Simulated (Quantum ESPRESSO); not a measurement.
Crystal: GdBi.

```xyz
2
Lattice="0.0000 3.1941 3.1941 3.1941 0.0000 3.1941 3.1941 3.1941 0.0000" Properties=species:S:1:pos:R:3 pbc="T T T"
Bi    3.1941    3.1941    3.1941
Gd    0.0000    0.0000    0.0000
```

The cell is a database's computed one.

| Property | Result |
| --- | --- |
| Program | Quantum ESPRESSO 7.5 |
| Task | single point |
| Functional | PBEsol |
| Potentials or basis | SSSP 1.3 efficiency PBE |
| Cutoff | 748 eV |
| Density cutoff | 5987 eV |
| k mesh | 7 × 7 × 7 |
| Occupations | fermi-dirac, width 0.05 eV |
| Spin | collinear spin, ferromagnetic start |
| Starting moments | [0.0, 7.0] μB |

On this cell: pressure -2.3 GPa; largest force zero by symmetry; net moment 6.99 μB per cell; site moments Bi -0.05; Gd +6.96 μB; band gap on the k mesh none (metal or under the smearing width).

The same run follows on a disturbed copy (atoms moved at random, drawn with an rms of 0.05 Å):

```xyz
2
Lattice="0.0000 3.1941 3.1941 3.1941 0.0000 3.1941 3.1941 3.1941 0.0000" Properties=species:S:1:pos:R:3 pbc="T T T"
Bi    3.1822    3.2347    3.1924
Gd   -0.0199   -0.0395    0.0310
```

What changes?

The energy (extrapolated to zero smearing) moves by +7.4 meV/atom; pressure -2.2 GPa; largest force 0.340 eV/Å; net moment 6.99 μB per cell; site moments Bi -0.04; Gd +6.95 μB; band gap on the k mesh none (metal or under the smearing width).

Forces in eV/Å, atoms in the order of the input:
```
Bi  -0.031 -0.314  0.127
Gd   0.031  0.314 -0.127
```

Stress tensor (GPa, compression positive):
```
-2.35 -0.01  0.01
-0.01 -1.97  0.06
 0.01  0.06 -2.29
```

Caveats: the potentials were made for another functional, which shifts forces and pressure; spin-orbit coupling is left out, which moves the levels of the heavy elements; without U or exact exchange the f levels are misplaced, which can close gaps and shift moments and volumes.

Of two timed runs behind this (PBEsol single point; inputs of 2 atoms), the shorter needed 2.1 min of wall time and the longer 5 min, on 2 MPI ranks of Intel Xeon 6975P-C (Granite Rapids). Launch command of the longer: `OMP_NUM_THREADS=1 mpirun -n 2 pw.x -nk 2 -in pw.in > pw.out`. The hosts were shared with other jobs.
